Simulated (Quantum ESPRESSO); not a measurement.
# ZnS (F-43m) in Quantum ESPRESSO: a series of runs

One crystal, ZnS, is run at these levels: PBE, HSE06; tasks: single point.

All numbers are computed with Quantum ESPRESSO 7.5; they aren't measurements. Logs are shortened: lines on timing, memory, paths and dates and some standing lists are left out, and cuts for length are marked.

**The experiment to reproduce.**

“Electronic, vibrational, and thermodynamic properties of ZnS (zincblende and rocksalt structure)”, 2009, arxiv:0911.5022 quotes, for a bulk crystal of ZnS at 19 K: band gap 3.85 eV (direct).

The runs below are set against these values where they give the same quantity.

## 1. Starting point

The structure is cubic, space group F-43m (No. 216). Conventional cell: a = 5.404 Å, b = 5.404 Å, c = 5.404 Å, α = 90.00°, β = 90.00°, γ = 90.00°. Zn (site symmetry -43m) has 4 S at 2.34 Å as nearest neighbours. Around S (site symmetry -43m) lie 4 Zn at 2.34 Å.

## 2. Single point, PBE

pw.in

```
&CONTROL
  calculation = 'scf'
  prefix = 'pwscf'
  outdir = './tmp'
  pseudo_dir = './pseudo'
  tprnfor = .true.
  tstress = .true.
  disk_io = 'nowf'
/
&SYSTEM
  ibrav = 0
  nat = 2
  ntyp = 2
  ecutwfc = 70
  nbnd = 20
  occupations = 'smearing'
  smearing = 'fd'
  degauss = 0.00367493
/
&ELECTRONS
  conv_thr = 4d-10
  electron_maxstep = 120
  mixing_beta = 0.5
/
ATOMIC_SPECIES
Zn    65.3800 Zn_ONCV_PBE-1.2.upf
S     32.0600 S_ONCV_PBE-1.2.upf
CELL_PARAMETERS angstrom
   0.0000000000    2.7020000000    2.7020000000
   2.7020000000    0.0000000000    2.7020000000
   2.7020000000    2.7020000000    0.0000000000
ATOMIC_POSITIONS crystal
Zn     0.7500000000    0.7500000000    0.7500000000
S      0.0000000000    0.0000000000    0.0000000000
K_POINTS automatic
6 6 6 0 0 0
```

Potentials or basis: SG15 PBE 1.2.

On the command line:

```sh
$ OMP_NUM_THREADS=1 mpirun -n 4 pw.x -nk 4 -in pw.in > pw.out
```

pw.out:

```text
This program is part of the open-source Quantum ESPRESSO suite
     for quantum simulation of materials; please cite
         "P. Giannozzi et al., J. Phys.:Condens. Matter 21 395502 (2009);
         "P. Giannozzi et al., J. Phys.:Condens. Matter 29 465901 (2017);
         "P. Giannozzi et al., J. Chem. Phys. 152 154105 (2020);
     in publications or presentations arising from this work. More details at

     Message from routine setup:
     using ibrav=0 with symmetry is DISCOURAGED, use correct ibrav instead

     K-points division:     npool     =       4
     Subspace diagonalization in iterative solution of the eigenvalue problem:
     a serial algorithm will be used

     G-vector sticks info
     --------------------
     sticks:   dense  smooth     PW     G-vecs:    dense   smooth      PW
     Sum        1015    1015    301                20995    20995    3479

     Using Slab Decomposition

     bravais-lattice index     =            0
     lattice parameter (alat)  =       7.2210  a.u.
     unit-cell volume          =     266.2457 (a.u.)^3
     number of atoms/cell      =            2
     number of atomic types    =            2
     number of electrons       =        26.00
     number of Kohn-Sham states=           20
     kinetic-energy cutoff     =      70.0000  Ry
     charge density cutoff     =     280.0000  Ry
     scf convergence threshold =      4.0E-10
     mixing beta               =       0.5000
     number of iterations used =            8  plain     mixing
     Exchange-correlation= PBE
                           (   1   4   3   4   0   0   0)

     celldm(1)=   7.221031  celldm(2)=   0.000000  celldm(3)=   0.000000
     celldm(4)=   0.000000  celldm(5)=   0.000000  celldm(6)=   0.000000

     crystal axes: (cart. coord. in units of alat)
               a(1) = (   0.000000   0.707107   0.707107 )
               a(2) = (   0.707107   0.000000   0.707107 )
               a(3) = (   0.707107   0.707107   0.000000 )

     reciprocal axes: (cart. coord. in units 2 pi/alat)
               b(1) = ( -0.707107  0.707107  0.707107 )
               b(2) = (  0.707107 -0.707107  0.707107 )
               b(3) = (  0.707107  0.707107 -0.707107 )

     PseudoPot. # 1 for Zn read from file:
     Zn_ONCV_PBE-1.2.upf
     Pseudo is Norm-conserving, Zval = 20.0
     Generated using ONCVPSP code by D. R. Hamann
     Using radial grid of  602 points,  6 beta functions with:
                l(1) =   0
                l(2) =   0
                l(3) =   1
                l(4) =   1
                l(5) =   2
                l(6) =   2

     PseudoPot. # 2 for S  read from file:
     S_ONCV_PBE-1.2.upf
     Pseudo is Norm-conserving, Zval =  6.0
     Generated using ONCVPSP code by D. R. Hamann
     Using radial grid of  602 points,  4 beta functions with:
                l(1) =   0
                l(2) =   0
                l(3) =   1
                l(4) =   1

     atomic species   valence    mass     pseudopotential
     Zn               20.00    65.38000     Zn( 1.00)
     S                 6.00    32.06000     S ( 1.00)

     24 Sym. Ops. (no inversion) found

   Cartesian axes

     site n.     atom                  positions (alat units)
         1        Zn     tau(   1) = (   1.0606602   1.0606602   1.0606602  )
         2        S      tau(   2) = (   0.0000000   0.0000000   0.0000000  )

     number of k points=    16  Fermi-Dirac smearing, width (Ry)=  0.0037
                       cart. coord. in units 2pi/alat
        k(    1) = (   0.0000000   0.0000000   0.0000000), wk =   0.0092593
        k(    2) = (   0.1178511   0.1178511  -0.1178511), wk =   0.0740741
        k(    3) = (   0.2357023   0.2357023  -0.2357023), wk =   0.0740741
        k(    4) = (  -0.3535534  -0.3535534   0.3535534), wk =   0.0370370
        k(    5) = (   0.2357023   0.0000000  -0.0000000), wk =   0.0555556
        k(    6) = (   0.3535534   0.1178511  -0.1178511), wk =   0.2222222
[... 8 lines left out ...]
        k(   15) = (  -0.1178511  -0.3535534   0.5892557), wk =   0.2222222
        k(   16) = (  -0.7071068   0.2357023   0.0000000), wk =   0.1111111

     Dense  grid:    20995 G-vectors     FFT dimensions: (  40,  40,  40)

     Initial potential from superposition of free atoms

     starting charge      25.9670, renormalised to      26.0000
     Starting wfcs are random

     Self-consistent Calculation

     iteration #  1     ecut=    70.00 Ry     beta= 0.50
     Davidson diagonalization with overlap
     ethr =  1.00E-02,  avg # of iterations = 11.3

     Threshold (ethr) on eigenvalues was too large:
     Diagonalizing with lowered threshold

     Davidson diagonalization with overlap
     ethr =  4.63E-04,  avg # of iterations =  1.5

     total energy              =    -420.86798699 Ry
     estimated scf accuracy    <       0.11825178 Ry

     iteration #  2     ecut=    70.00 Ry     beta= 0.50
     Davidson diagonalization with overlap
     ethr =  4.55E-04,  avg # of iterations =  2.0

     total energy              =    -420.90100933 Ry
     estimated scf accuracy    <       0.01254767 Ry

     iteration #  3     ecut=    70.00 Ry     beta= 0.50
     Davidson diagonalization with overlap
     ethr =  4.83E-05,  avg # of iterations =  2.6

     total energy              =    -420.90256521 Ry
     estimated scf accuracy    <       0.00131993 Ry

     iteration #  4     ecut=    70.00 Ry     beta= 0.50
     Davidson diagonalization with overlap
     ethr =  5.08E-06,  avg # of iterations =  3.9

     total energy              =    -420.90266659 Ry
     estimated scf accuracy    <       0.00013246 Ry

     iteration #  5     ecut=    70.00 Ry     beta= 0.50
     Davidson diagonalization with overlap
     ethr =  5.09E-07,  avg # of iterations =  2.2

     total energy              =    -420.90270496 Ry
     estimated scf accuracy    <       0.00002803 Ry

     iteration #  6     ecut=    70.00 Ry     beta= 0.50
     Davidson diagonalization with overlap
     ethr =  1.08E-07,  avg # of iterations =  2.0

     total energy              =    -420.90271187 Ry
     estimated scf accuracy    <       0.00000313 Ry

     iteration #  7     ecut=    70.00 Ry     beta= 0.50
     Davidson diagonalization with overlap
     ethr =  1.20E-08,  avg # of iterations =  2.0

     total energy              =    -420.90271271 Ry
     estimated scf accuracy    <       0.00000016 Ry

     iteration #  8     ecut=    70.00 Ry     beta= 0.50
     Davidson diagonalization with overlap
     ethr =  6.18E-10,  avg # of iterations =  2.1

     total energy              =    -420.90271270 Ry
     estimated scf accuracy    <       0.00000003 Ry

     iteration #  9     ecut=    70.00 Ry     beta= 0.50
     Davidson diagonalization with overlap
     ethr =  1.15E-10,  avg # of iterations =  2.0

     End of self-consistent calculation

          k = 0.0000 0.0000 0.0000 (  2685 PWs)   bands (ev):

  -117.3732 -71.5448 -71.5448 -71.5448  -5.6246   1.1794   1.1794   1.1794
     1.6757   1.6757   7.5132   7.5132   7.5132   9.6226  13.9357  13.9357
    13.9357  19.2586  19.2586  19.3930

          k = 0.1179 0.1179-0.1179 (  2659 PWs)   bands (ev):

  -117.3732 -71.5448 -71.5448 -71.5448  -5.4221   1.1866   1.2146   1.2146
     1.6739   1.6739   5.8317   7.2680   7.2680  10.7357  13.9092  14.3353
    14.3353  18.4826  18.4826  20.2190

          k = 0.2357 0.2357-0.2357 (  2641 PWs)   bands (ev):

  -117.3732 -71.5449 -71.5448 -71.5448  -4.9629   1.2733   1.2733   1.3437
     1.6877   1.6877   3.6271   6.8410   6.8410  10.9606  14.5795  14.5795
    15.3505  19.0860  19.0860  19.3784

          k =-0.3536-0.3536 0.3536 (  2638 PWs)   bands (ev):

  -117.3732 -71.5450 -71.5448 -71.5448  -4.6971   1.2942   1.2942   1.7062
     1.7062   1.8796   2.2269   6.6488   6.6488  10.8348  14.4614  14.4614
    16.3840  19.6786  20.8790  20.8790

          k = 0.2357 0.0000-0.0000 (  2637 PWs)   bands (ev):

  -117.3732 -71.5448 -71.5448 -71.5448  -5.3544   1.1481   1.2479   1.2479
     1.6494   1.6944   5.9397   6.8458   6.8458  11.3363  12.8315  14.9959
    14.9959  16.9552  19.6064  21.5172

          k = 0.3536 0.1179-0.1179 (  2632 PWs)   bands (ev):

  -117.3732 -71.5449 -71.5448 -71.5448  -4.9766   1.1918   1.3184   1.3331
     1.6575   1.7107   4.2931   6.2982   6.3674  11.8856  13.0967  15.0197
    15.6309  17.7453  20.0377  21.5062

          k =-0.2357-0.4714 0.4714 (  2626 PWs)   bands (ev):

  -117.3732 -71.5450 -71.5449 -71.5448  -4.6278   1.2871   1.3487   1.5784
     1.7116   1.8347   2.7047   5.6944   6.2670  11.8182  13.7457  15.3747
    15.9368  19.3411  20.9192  21.5250

          k =-0.1179-0.3536 0.3536 (  2629 PWs)   bands (ev):

  -117.3732 -71.5449 -71.5449 -71.5448  -4.7171   1.2989   1.3247   1.5110
     1.6734   1.7408   3.1576   5.5064   6.6208  11.9727  14.0040  15.1031
    15.5504  18.5494  20.5511  21.6000

          k = 0.0000-0.2357 0.2357 (  2643 PWs)   bands (ev):

  -117.3732 -71.5449 -71.5448 -71.5448  -5.1302   1.2249   1.2585   1.2754
     1.6552   1.7001   4.7660   6.1086   7.1344  11.7679  13.7989  14.6798
    14.7212  17.4967  19.4777  21.8935

          k = 0.4714 0.0000-0.0000 (  2626 PWs)   bands (ev):

  -117.3732 -71.5449 -71.5449 -71.5449  -4.7408   1.1315   1.4162   1.4162
     1.6666   1.7318   4.0385   5.7726   5.7726  11.4621  12.0114  16.9100
    17.3359  17.3359  20.5102  24.5472

          k =-0.1179-0.5893 0.5893 (  2633 PWs)   bands (ev):

  -117.3732 -71.5450 -71.5449 -71.5449  -4.4724   1.2142   1.4646   1.5045
     1.7309   1.8592   3.1682   4.9427   5.6012  11.5158  12.6317  16.6446
    17.5692  19.2274  21.1052  22.3272

          k =-0.0000-0.4714 0.4714 (  2618 PWs)   bands (ev):

  -117.3732 -71.5449 -71.5449 -71.5449  -4.4635   1.2878   1.4216   1.6187
     1.6908   1.9556   2.9349   4.3715   5.9900  11.9698  14.1047  16.3136
    16.5602  18.1358  19.1939  23.9750

          k =-0.7071 0.0000 0.0000 (  2586 PWs)   bands (ev):

  -117.3731 -71.5450 -71.5449 -71.5449  -4.3850   1.1511   1.5227   1.5227
     1.7504   1.8933   2.9594   5.2968   5.2968  10.9351  11.6098  18.4804
    19.4880  19.4880  21.1683  21.9818

          k =-0.2357-0.4714 0.7071 (  2644 PWs)   bands (ev):

  -117.3732 -71.5449 -71.5449 -71.5449  -4.6443   1.2710   1.3589   1.4761
     1.6989   1.7517   3.5348   5.0820   6.0066  12.8091  12.9639  14.5498
    17.1621  18.0261  21.4341  22.0384

          k =-0.1179-0.3536 0.5893 (  2628 PWs)   bands (ev):

  -117.3732 -71.5449 -71.5449 -71.5449  -4.4635   1.3116   1.4002   1.6245
     1.6659   1.9895   2.8347   4.7113   5.6392  12.8689  13.4596  15.1550
    17.0060  18.1780  21.2252  21.8870

          k =-0.7071 0.2357 0.0000 (  2614 PWs)   bands (ev):

  -117.3732 -71.5449 -71.5449 -71.5449  -4.3806   1.2698   1.4740   1.5608
     1.6987   2.0306   2.9395   4.8950   4.9195  12.3724  12.8797  16.5297
    16.5691  19.8769  21.3709  22.3189

     the Fermi energy is     8.5778 ev

!    total energy              =    -420.90271271 Ry
     estimated scf accuracy    <          1.2E-10 Ry
     smearing contrib. (-TS)   =      -0.00000000 Ry
     internal energy E=F+TS    =    -420.90271271 Ry

     The total energy is F=E-TS. E is the sum of the following terms:
     one-electron contribution =    -337.93393943 Ry
     hartree contribution      =     172.63307701 Ry
     xc contribution           =     -41.00653749 Ry
     ewald contribution        =    -214.59531280 Ry

     convergence has been achieved in   9 iterations

     Forces acting on atoms (cartesian axes, Ry/au):

     atom    1 type  1   force =    -0.00000000   -0.00000000   -0.00000000
     atom    2 type  2   force =     0.00000000    0.00000000    0.00000000

     Total force =     0.000000     Total SCF correction =     0.000000

     Computing stress (Cartesian axis) and pressure

          total   stress  (Ry/bohr**3)                   (kbar)     P=       16.91
   0.00011496  -0.00000000  -0.00000000           16.91       -0.00       -0.00
  -0.00000000   0.00011496  -0.00000000           -0.00       16.91       -0.00
  -0.00000000  -0.00000000   0.00011496           -0.00       -0.00       16.91

=------------------------------------------------------------------------------=
   JOB DONE.
=------------------------------------------------------------------------------=
```

It took 16 s on 4 MPI ranks of Intel Xeon at 2.50GHz (Skylake/Cascade Lake), shared host; peak memory 0.28 GiB.

Results:

* Free energy: -5726.6731 eV
* Pressure: 1.7 GPa
* Band gap on the k mesh: 2.11 eV, direct

Levels at points of the mesh, in eV from the valence-band top:
```
             k point  band 9  band 10  band 11  band 12  band 13  band 14  band 15  band 16  band 17  band 18
  (0.00, 0.00, 0.00)   -5.84    -5.84     0.00     0.00     0.00     2.11     6.42     6.42     6.42    11.75
 (0.00, 0.00, -0.50)   -5.81    -5.63    -5.29    -0.86    -0.86     3.32     6.95     6.95     8.87    12.17
(0.00, -0.50, -0.50)   -5.76    -5.62    -4.55    -2.22    -2.22     3.42     4.10    10.97    11.97    11.97
```

[end of part 1 of 2]
